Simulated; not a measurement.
# Relativity in Pa

```
Pa
1.0
    -1.97000    1.97000    1.62200
     1.97000   -1.97000    1.62200
     1.97000    1.97000   -1.62200
Pa
1
Direct
  0.00000 0.00000 0.00000
```

The cell is COD entry 1537782, as deposited and not checked against the literature; nothing was relaxed.

Where the f shell is localised, expect the real compound to differ from this run without U.

One fixed cell is solved with PBE by PAW with the default files under different relativistic treatments. Pressure is positive in compression.

Numerical set-up: a Γ-centred 13×13×12 k mesh, Fermi–Dirac smearing of 0.05 eV, cutoff 420 eV, no spin polarisation; this mesh doesn't keep the crystal's whole symmetry, which leaves small spurious terms.

Problem. One of the runs gave P (GPa) = -1.00, lowest level at Γ above −25 eV, from the valence-band top or, without a gap, the Fermi level (eV) = -23.40. Which setting was it?
A. scalar-relativistic
B. with spin–orbit coupling

Solution. B. The full set:
```tsv
setting	P (GPa)	lowest level at Γ above −25 eV, from the valence-band top or, without a gap, the Fermi level (eV)
scalar-relativistic	-1.54	-16.62
with spin–orbit coupling	-1.00	-23.40
```

Cost: of two timed runs behind this, the shorter needed 14 s of wall time and the longer 71 s, on one thread (processor not recorded). The program was a development build.
